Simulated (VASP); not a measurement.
Crystal: HfPd.

```
CELL_PARAMETERS angstrom
3.30558 0.00000 0.00000
0.00000 3.30558 0.00000
0.00000 0.00000 3.30558
ATOMIC_POSITIONS crystal
Hf 0.00000 0.00000 0.00000
Pd 0.50000 0.50000 0.50000
```

The cell comes from a database or a generator and needn't be the stable form of this composition.

```yaml
Program: VASP 6.6.1
Task: relaxation of cell and atoms
Functional: PBE
Potentials_or_basis: VASP PAW PBE potentials, release 64 (Hf_pv, Pd)
Cutoff: 600 eV
k_mesh: 12 × 12 × 12
Occupations: gaussian, width 0.1 eV
Spin: no spin polarisation
```

At the start: pressure 2.6 GPa; volume 18.06 Å³/atom.

How do energy, volume and symmetry change on relaxing?

Over 3 steps the energy falls by 2.4 meV/atom and the volume is 18.36 Å³/atom (+1.7 %); space group Pm-3m (No. 221, to 0.05 Å).

The path:
| step | energy change (eV) | largest force (eV/Å) | pressure (GPa) | volume (Å³) |
| --- | --- | --- | --- | --- |
| 1 | 0.0000 | 0.0000 | 2.58 | 36.12 |
| 2 | 0.0060 | 0.0000 | -3.59 | 37.66 |
| 3 | -0.0048 | 0.0000 | 0.00 | 36.72 |

Final structure:
```
Hf Pd
1.0
     3.32393    0.00000    0.00000
     0.00000    3.32393    0.00000
     0.00000    0.00000    3.32393
Hf Pd
1 1
Cartesian
  0.0000 0.0000 0.0000
  1.6620 1.6620 1.6620
```

The PBE cell relaxation behind this (2 atoms in its input) took 90 s of wall time on one MPI rank of Intel Xeon Platinum 8559C (Emerald Rapids). Command: `mpirun -np 1 vasp_std > vasp.out`. The host was shared with other jobs, which can slow a run.
